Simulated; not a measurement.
Crystal: YAu.

```
Au Y
1.0
     3.55900    0.00000    0.00000
     0.00000    3.55900    0.00000
     0.00000    0.00000    3.55900
Au Y
1 1
Direct
  0.00000 0.00000 0.00000
  0.50000 0.50000 0.50000
```

Base run:

```yaml
Program: an electronic-structure code
Functional: RPBE
Potentials_or_basis: built-in PAW
Cutoff: "420 eV (not typed: the program's choice for these potentials)"
k_mesh: 8 × 8 × 8
Occupations: gaussian, width 0.05 eV
Spin: no spin polarisation
```

Its results: band gap on the k mesh none (metal or under the smearing width); pressure 5.9 GPa.

The run is repeated on the same cell with these changes: functional from RPBE to PBEsol; occupations from gaussian, width 0.05 eV to gaussian, width 0.02 eV. What comes out?

Band gap on the k mesh none (metal or under the smearing width); pressure -1.1 GPa.

Caveats: the PAW data sets come from PBE, with cores solved anew for the run's functional, which leaves a small shift of forces and pressure.

Wall time of the runs with 2 atoms in the input: PBEsol single point, 0.92 s; RPBE single point, 1.2 s. They ran on 2 threads of Arm Neoverse V2. The times give a sense of scale, and aren't a controlled comparison. The hosts were shared, and the program was a development build.
